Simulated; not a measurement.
Input and command of a plane-wave DFT calculation:

```yaml
crystal:
  lattice:
    - [-3.7710265207, 3.7710265207, 3.7710265207]
    - [3.7710265207, -3.7710265207, 3.7710265207]
    - [3.7710265207, 3.7710265207, -3.7710265207]
  atoms:
    - { symbol: W, position: [0.0, 0.5, 0.5] }
    - { symbol: W, position: [0.5, 0.0, 0.5] }
    - { symbol: Cr, position: [0.5, 0.5, 0.0], spin: 3.0 }
    - { symbol: W, position: [0.0, 0.0, 0.0] }
    - { symbol: O, position: [0.25, 0.75, 0.5] }
    - { symbol: O, position: [0.75, 0.25, 0.5] }
    - { symbol: O, position: [0.75, 0.75, 0.0] }
    - { symbol: O, position: [0.25, 0.25, 0.0] }
    - { symbol: O, position: [0.25, 0.5, 0.75] }
    - { symbol: O, position: [0.75, 0.0, 0.75] }
    - { symbol: O, position: [0.75, 0.5, 0.25] }
    - { symbol: O, position: [0.25, 0.0, 0.25] }
    - { symbol: O, position: [0.0, 0.75, 0.75] }
    - { symbol: O, position: [0.5, 0.25, 0.75] }
    - { symbol: O, position: [0.5, 0.75, 0.25] }
    - { symbol: O, position: [0.0, 0.25, 0.25] }
basis:
  ecutwfc: 420
kpoints:
  mp_grid: { grid: [8, 8, 8] }
hamiltonian:
  xc: pbe
scf:
  occupations: { method: gaussian, width: 0.1 }
output:
  forces: true
  stress: true
  eigenvalues: true
  populations: true
magnetization:
  spin_polarized: true
relax:
  adjacent_minimum: "off"
  f_tol: 0.015
  max_steps: 60
  cell: { stress_tol: 0.15 }
```

```bash
dft run input.yaml --threads 2 --pin off --max-ram 5120MiB --backend cpu --events-out ev --progress --plain --runs-dir out
```

Processor: Intel(R) Xeon(R) Platinum 8488C (Sapphire Rapids), 2 threads, on a host shared with other jobs.

Task: Estimate time, memory and problem size.

Result: About 3 min on 2 threads of Intel(R) Xeon(R) Platinum 8488C (Sapphire Rapids) (shared host), peak memory 1.1 GiB. It solves 82 bands at 29 k points (the mesh reduced by the symmetry that the task leaves, which can be less than the crystal's) with about 4189 plane waves (on the last cell), in 69 SCF iterations over 5 ionic steps.
